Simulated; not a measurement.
Relaxed bulk SnS2:

```cif
data_structure
_symmetry_space_group_name_H-M 'P-3m1'
_symmetry_Int_Tables_number 164
_cell_length_a 3.6514
_cell_length_b 3.6514
_cell_length_c 6.0587
_cell_angle_alpha 90.000
_cell_angle_beta 90.000
_cell_angle_gamma 120.000
_cell_volume 69.96
loop_
_atom_site_label
_atom_site_type_symbol
_atom_site_symmetry_multiplicity
_atom_site_Wyckoff_symbol
_atom_site_fract_x
_atom_site_fract_y
_atom_site_fract_z
_atom_site_occupancy
Sn1 Sn 1 a 0.00000 0.00000 0.00000 1
S1 S 2 d 0.66667 0.33333 0.24324 1
```

Miller indices refer to the conventional cell of P-3m1 (No. 164), a = 3.651 Å, b = 3.651 Å, c = 6.059 Å, α = 90.00°, β = 90.00°, γ = 120.00°. The bulk's gap is 1.41 eV.

Consider the (100) slab of 12 planes, 11.6 Å thick with 15 Å of vacuum as cut; outer planes S (top) and Sn (bottom), all atoms relaxed.

Method: DFT PBEsol, scalar-relativistic, plane waves, PAW. Settings: cutoff 420 eV, Γ-centred mesh 7×5×1 on the computed 12-atom cell, Gaussian smearing of 0.05 eV; no spin polarisation. The cell repeats along c with a dipole correction in the vacuum.

Task: Estimate the surface energy (mean of both faces).

Result: 1.11 J/m².

Task: Estimate the gap of the slab on the mesh.

Result: 0.30 eV.

Task: Predict the dipole of the slab along +c, per cell.

Result: -0.18 e·Å.

Task: The top two planes lie 1.054 Å apart in the bulk. How does relaxation change this?

Result: The spacing becomes 1.075 Å (+2.0 %).

An odd mesh misses points on the zone edge, so a gap read on it can be too wide. Gaps are read on the k points sampled, so a band crossing between them can be missed.

Wall time of the runs, where recorded: PBEsol cell relaxation (3 atoms), 3.9 s on 4 threads; PBEsol single point (2 runs, 3 to 12 atoms), 15 to 75 s each on one thread; PBEsol relaxation (12 atoms), 14 min on one thread. They ran on AMD EPYC 7R13 (Zen 3) or Intel Xeon Platinum 8259CL (Skylake/Cascade Lake), where recorded. The times give a sense of scale, and aren't a controlled comparison. Some hosts were shared, and the program was a development build.
